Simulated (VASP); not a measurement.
AlGaP2:

```xyz
4
Lattice="3.8655 0.0000 0.0000 0.0000 3.8655 0.0000 0.0000 0.0000 5.4556" Properties=species:S:1:pos:R:3 pbc="T T T"
Ga    0.0000    0.0000    0.0000
P     1.9327    0.0000    4.0896
P     0.0000    1.9327    1.3660
Al    1.9327    1.9327    2.7278
```

The cell comes from a database or a generator and needn't be the stable form of this composition.

- Program: VASP 6.6.1
- Task: single point
- Functional: PBE
- Potentials or basis: VASP PAW PBE potentials, release 64 (Ga_d, P, Al)
- Cutoff: 520 eV
- k mesh: 7 × 7 × 5
- Occupations: fermi-dirac, width 0.05 eV
- Spin: no spin polarisation

On this cell: pressure 2.0 GPa; largest force 0.057 eV/Å; band gap on the k mesh 1.63 eV, indirect (least direct gap 1.69 eV).

The same run follows on a disturbed copy (atoms moved at random, drawn with an rms of 0.05 Å):

```
Ga P Al
1.0
     3.86549    0.00000    0.00000
     0.00000    3.86549    0.00000
     0.00000    0.00000    5.45561
Ga P Al
1 2 1
Direct
  0.00710 0.00798 0.00707
  0.49866 0.98765 0.74975
  0.99556 0.50785 0.25224
  0.50500 0.50636 0.49885
```

Question: What does the disturbed cell give?

Answer: The energy moves by +12.6 meV/atom; pressure 2.2 GPa; largest force 0.871 eV/Å; band gap on the k mesh 1.46 eV, indirect (least direct gap 1.57 eV).

Forces in eV/Å, atoms in the order of the input:
```
Ga  -0.280 -0.084 -0.449
P    0.268  0.812  0.168
P    0.407 -0.055  0.069
Al  -0.395 -0.673  0.212
```

Stress tensor (GPa, compression positive):
```
 1.81 -0.03 -1.08
-0.03  2.46  1.14
-1.08  1.14  2.22
```

Caveats: an odd mesh through Γ misses points on the zone boundary, where band edges often lie.

Of two timed runs behind this (PBE single point; inputs of 4 atoms), the shorter took 21 s of wall time and the longer 90 s, on one MPI rank of AMD EPYC 9R45 (Zen 5). Launch command: `mpirun -np 1 vasp_std > vasp.out`. The hosts were shared with other jobs, which can slow a run.
